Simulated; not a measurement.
# TlBr (Fm-3m): notebook

The runs below take TlBr through band structure, with PBEsol.

Program: an electronic-structure code. These are calculated values, not measurements. Logs are shortened: lines on timing, memory, paths and dates and some standing lists are left out, and cuts for length are marked.

### 1 The structure

It takes space group Fm-3m (No. 225, cubic). Conventional cell: a = 6.684 Å, b = 6.684 Å, c = 6.684 Å, α = 90.00°, β = 90.00°, γ = 90.00°. Tl (site symmetry m-3m) has 6 Br at 3.34 Å as nearest neighbours. Br (site symmetry m-3m) is surrounded by 6 Tl at 3.34 Å.

The cell comes from a database or a generator and needn't be the stable form of this composition.

### 2 Band structure, PBEsol

Contents of input.yaml:

```yaml
crystal:
  lattice:
    - [0.0, 3.3420417635, 3.3420417635]
    - [3.3420417635, 0.0, 3.3420417635]
    - [3.3420417635, 3.3420417635, 0.0]
  atoms:
    - { symbol: Tl, position: [0.0, 0.0, 0.0] }
    - { symbol: Br, position: [0.5, 0.5, 0.5] }
kpoints:
  mp_grid: { grid: [5, 5, 5] }
  band_path:
    path:
      - [0.0, 0.0, 0.0]
      - [0.5, 0.0, 0.5]
      - [0.5, 0.25, 0.75]
      - [0.375, 0.375, 0.75]
      - [0.0, 0.0, 0.0]
      - [0.5, 0.5, 0.5]
      - [0.625, 0.25, 0.625]
      - [0.5, 0.25, 0.75]
    npoints: 6
scf:
  occupations: { method: fermi_dirac, width: 0.05 }
hamiltonian:
  xc: pbesol
  pseudopotentials: { kind: all_electron, lapw: { basis_error: 0.001 } }
output:
  forces: true
  stress: true
  eigenvalues: true
```

Potentials or basis: all-electron LAPW, scalar-relativistic.

Command:

```
$ dft run input.yaml --threads 1 --pin off --max-ram 3072MiB --backend cpu --events-out ev --progress --plain --runs-dir out
```

Standard output:

```text
Warning: RAYON_NUM_THREADS=1 ignored (pool sized by the plan → 1); use --threads N
LAPW: plane waves up to 6.211 Å⁻¹, error target 1.0e-3 eV per atom; small_component_spin mean_spin; Br in spheres of 1.548 Å, 25 of its electrons in bands, Dirac shells []; Tl in spheres of 1.794 Å, 35 of its electrons in bands, Dirac shells [] (how accurate: hamiltonian.pseudopotentials.lapw.basis_error, Limitations)
Engine: dft, aarch64-unknown-linux-gnu
Pseudopotentials: kind: all_electron
Pseudopotential: Tl, LAPW, valence charge 35, lapw/all_electron/scalar/gaussian/Tl, Koelling and Harmon's equation, gaussian nucleus
Pseudopotential: Br, LAPW, valence charge 25, lapw/all_electron/scalar/gaussian/Br, Koelling and Harmon's equation, gaussian nucleus
Functional definition: PBEsol
  exchange = pbesol_x
  correlation = pbesol_c
Crystal: 2 atoms, lattice volume = 74.656 Å³
Basis set: ecut = 146.97274381830553 eV, 307 PW (Γ), exchange–correlation at level 2
Bands: 36, of which v1, the nominal top of the filled ones, is band 30 counted from 1 (29 counted from 0)
Symmetry: 48 space group operations
Space group: Fm-3m (ITA 225), of the structure as read, at distance tolerance 4.2e-5 Å
k-points: 10 of 125
Non-local potential: Tl, projectors of the file, none
Non-local potential: Br, projectors of the file, none
Initial density: superposition of atomic densities (chi_scale 0.1, normalization cell, long waves kept (reshape's long-wave potential 0.00 eV rms))
Initial wavefunctions: plane waves of lowest kinetic energy (no species holds an atomic orbital)
Functional: x = pbesol(κ = 0.804, μ = 0.12345679012345678), c = pbesol(β = 0.046)
iter 1 solved again at ethr=7.50e-4 eV; its pass at ethr=1.00e-1 eV (dr2=4.50e-1 eV) is discarded
SCF iter   1: F=—  HF=-621507.991583 eV  |F-HF|=—  |Δ(HF+E_count)|=         —  Δρ=1.45e-2  dr2=4.49e-1  ethr=7.50e-4  ⟨swp⟩=2.2  Hψ=2177  notcnv=0
preconditioner: auto → none  [insulator: Δε(μ)=2.912 eV  Ē_g=14.138 eV  σ=0.050 eV  W_gap=1.00  n_scr=14 (ndim 8)  ℏωp=19.2 eV  f_vac=0.279  D(μ)=0.00/eV (n_scr^D=0)  ε∞_Penn≈2.8]
iter 2 solved again at ethr=4.91e-6 eV; its pass at ethr=7.49e-4 eV (dr2=2.94e-3 eV) is discarded
SCF iter   2: F=—  HF=-621507.795372 eV  |F-HF|=—  |Δ(HF+E_count)|=   1.96e-1  Δρ=2.33e-3  dr2=2.94e-3  ethr=4.91e-6  ⟨swp⟩=2.0  Hψ=1867  notcnv=0
SCF iter   3: F=—  HF=-621507.782008 eV  |F-HF|=—  |Δ(HF+E_count)|=   1.34e-2  Δρ=1.96e-3  dr2=7.29e-3  ethr=4.90e-6  ⟨swp⟩=3.0  Hψ=1138  notcnv=0
SCF iter   4: F=—  HF=-621507.783321 eV  |F-HF|=—  |Δ(HF+E_count)|=   1.31e-3  Δρ=6.08e-4  dr2=6.52e-4  ethr=4.90e-6  ⟨swp⟩=2.2  Hψ=1088  notcnv=0
SCF iter   5: F=—  HF=-621507.783506 eV  |F-HF|=—  |Δ(HF+E_count)|=   1.85e-4  Δρ=1.05e-4  dr2=1.38e-5  ethr=1.09e-6  ⟨swp⟩=2.3  Hψ=1075  notcnv=0
SCF iter   6: F=—  HF=-621507.783527 eV  |F-HF|=—  |Δ(HF+E_count)|=   2.18e-5  Δρ=3.10e-5  dr2=1.22e-6  ethr=2.31e-8  ⟨swp⟩=3.0  Hψ=1097  notcnv=0
SCF iter   7: F=-621507.783530 eV  HF=-621507.783530 eV  |F-HF|=4.59e-8  |Δ(HF+E_count)|=   3.08e-6  Δρ=4.65e-6  dr2=3.73e-8  ethr=2.04e-9  ⟨swp⟩=3.0  Hψ=1114  notcnv=0
SCF 1 converged in 7 iterations: F = -621507.783530 eV  dr2 = 3.73e-8
NSCF: frozen V_eff on 43 k-points
SCF converged after 7 iterations
Free energy (F): -621507.783530 eV
Harris-Foulkes:  -621507.783530 eV  (|F-HF|=4.59e-8)
Internal energy: -621507.783530 eV  (E = F + TS)
E sigma→0 (E₀):  -621507.783530 eV
Fermi energy:    7.462008 eV
--- Per-component energies (eV) ---
  E_band       = -4011.473742
  E_kinetic    = 704966.460389
  E_xc         = -12669.885021
  E_electrostatic = -1313804.358898  (all electrons and nuclei)
  E_smearing   = -0.000000  (= −TS)
  E_closure    = 0.000000  (closes the sum)
  E_atoms      = -621501.793502  (free atoms, spherical and without spin; not in F)
  Σ components = -621507.783530   (vs F -621507.783530, Δ=0.00e0)
  Basis errors (estimates in eV, not in F): energy 3.8e-4 per atom: plane waves 3.3e-4 (1.8e-4 summed), levels above the bands 3.4e-66, relativity 2.9e-8, radial functions 4.4e-5, core shells 1.1e-9; eigenvalues (radial functions only) 8.5e-5; not estimated: angular momenta, meshes, grids; target (lapw.basis_error) 1.0e-3; muffin-tin radii Br 1.548 Å, Tl 1.794 Å
--- Forces (eV/Å), atoms counted from 1 ---
  atom   1  Tl    -0.00000000     0.00000000    -0.00000000
  atom   2  Br     0.00000000     0.00000000    -0.00000000
  max |Σ_I F_I| component: 1.45e-30 eV/Å
--- Stress (GPa, compression-positive) ---
       -1.040758      -0.000000       0.000000
       -0.000000      -1.040758       0.000000
        0.000000       0.000000      -1.040758
  P = ⅓ Tr σ = -1.0408 GPa (-10.408 kbar)
--- Band table (eV; the first three rows and the last of 10) ---
  k-point 0: bands = ["-224.1731", "-159.7952", "-159.7952", "-159.7952", "-118.8731", "-102.1984", "-102.1966", "-102.1966", "-102.1966", "-102.1952", "-102.1952", "-102.1952", "-64.0628", "-64.0628", "-64.0628", "-53.3199", "-53.3199", "-53.3195", "-53.3195", "-53.3195", "-7.4194", "-3.5876", "-3.5876", "-3.5876", "-3.5809", "-3.5809", "2.1525", "4.7676", "4.7676", "4.7676", "12.5087", "12.5087", "12.5087", "14.4165", "14.4165", "14.4165"]
  k-point 1: bands = ["-224.1731", "-159.7952", "-159.7952", "-159.7952", "-118.8731", "-102.1984", "-102.1966", "-102.1966", "-102.1966", "-102.1952", "-102.1952", "-102.1952", "-64.0628", "-64.0628", "-64.0628", "-53.3199", "-53.3199", "-53.3195", "-53.3195", "-53.3195", "-7.3675", "-3.5932", "-3.5932", "-3.5874", "-3.5758", "-3.5758", "1.7615", "4.8176", "4.8176", "5.3084", "10.5452", "11.5647", "11.5647", "14.1377", "15.0751", "15.0751"]
  k-point 2: bands = ["-224.1731", "-159.7952", "-159.7952", "-159.7952", "-118.8731", "-102.1984", "-102.1966", "-102.1966", "-102.1966", "-102.1952", "-102.1952", "-102.1952", "-64.0628", "-64.0628", "-64.0628", "-53.3199", "-53.3199", "-53.3195", "-53.3195", "-53.3195", "-7.2807", "-3.6107", "-3.6107", "-3.5883", "-3.5592", "-3.5592", "1.2851", "4.9081", "4.9081", "6.1858", "8.7380", "10.5962", "10.5962", "14.7728", "16.6512", "16.6512"]
  k-point 9: bands = ["-224.1731", "-159.7952", "-159.7952", "-159.7952", "-118.8731", "-102.1984", "-102.1966", "-102.1966", "-102.1966", "-102.1952", "-102.1952", "-102.1952", "-64.0628", "-64.0628", "-64.0628", "-53.3199", "-53.3199", "-53.3195", "-53.3195", "-53.3195", "-7.2718", "-3.5894", "-3.5854", "-3.5693", "-3.5509", "-3.5192", "1.8033", "3.9886", "4.1010", "5.4858", "10.0402", "11.2065", "11.3369", "14.5199", "16.0412", "17.8210"]
```

Wall time 7.6 s (1 thread of Arm Neoverse V1, shared host); peak memory 0.25 GiB.

What came out:

| Item | Value |
| --- | --- |
| Free energy | -621507.7835 eV |
| Pressure | -1.0 GPa |
| Band gap along the path | 2.05 eV, direct |

Levels at the corners of the path, in eV from the valence-band top:
| point | band 28 | band 29 | band 30 | band 31 | band 32 | band 33 |
| --- | --- | --- | --- | --- | --- | --- |
| Γ | -1.61 | -1.61 | -1.61 | 6.13 | 6.13 | 6.13 |
| X | -2.99 | -2.15 | -2.15 | 5.13 | 5.73 | 5.87 |
| W | -2.58 | -2.58 | -0.84 | 3.81 | 4.96 | 4.96 |
| K | -2.76 | -1.90 | -1.35 | 4.05 | 4.99 | 5.07 |
| Γ | -1.61 | -1.61 | -1.61 | 6.13 | 6.13 | 6.13 |
| L | -1.45 | -1.45 | 0.00 | 2.05 | 4.08 | 4.08 |
| U | -2.76 | -1.90 | -1.35 | 4.05 | 4.99 | 5.07 |
| W | -2.58 | -2.58 | -0.84 | 3.81 | 4.96 | 4.96 |

Caveat: spin-orbit coupling is left out, which moves the levels of the heavy elements.

### 3 Band structure, PBEsol, spin-orbit coupling, no magnetisation

Changes to input.yaml since step 2:

```diff
@@ -26,2 +26,5 @@
   pseudopotentials: { kind: all_electron, lapw: { basis_error: 0.001 } }
+magnetization:
+  noncollinear: true
+  spin_orbit: true
 output:
```

Potentials or basis: all-electron LAPW, relativistic spinors.

Command:

```
$ dft run input.yaml --threads 1 --pin off --max-ram 3072MiB --backend cpu --events-out ev --progress --plain --runs-dir out
```

Run time: 57 s. Hardware: 1 thread of Arm Neoverse V1, shared host; peak memory 0.41 GiB.

Results (log left out):

| Quantity | Value |
| --- | --- |
| Free energy | -622681.2444 eV |
| Pressure | -1.2 GPa |
| Band gap along the path | 1.81 eV, direct |

Levels at the corners of the path, in eV from the valence-band top:
```tsv
point	band 57	band 58	band 59	band 60	band 61	band 62	band 63	band 64
Γ	-1.48	-1.48	-1.48	-1.48	4.65	4.65	6.68	6.68
X	-2.37	-2.37	-2.01	-2.01	4.63	4.63	5.56	5.56
W	-2.58	-2.58	-0.85	-0.85	3.44	3.44	4.89	4.89
K	-1.98	-1.98	-1.34	-1.34	3.68	3.68	4.82	4.82
Γ	-1.48	-1.48	-1.48	-1.48	4.65	4.65	6.68	6.68
L	-1.34	-1.34	0.00	0.00	1.81	1.81	3.63	3.63
U	-1.98	-1.98	-1.34	-1.34	3.68	3.68	4.82	4.82
W	-2.58	-2.58	-0.85	-0.85	3.44	3.44	4.89	4.89
```
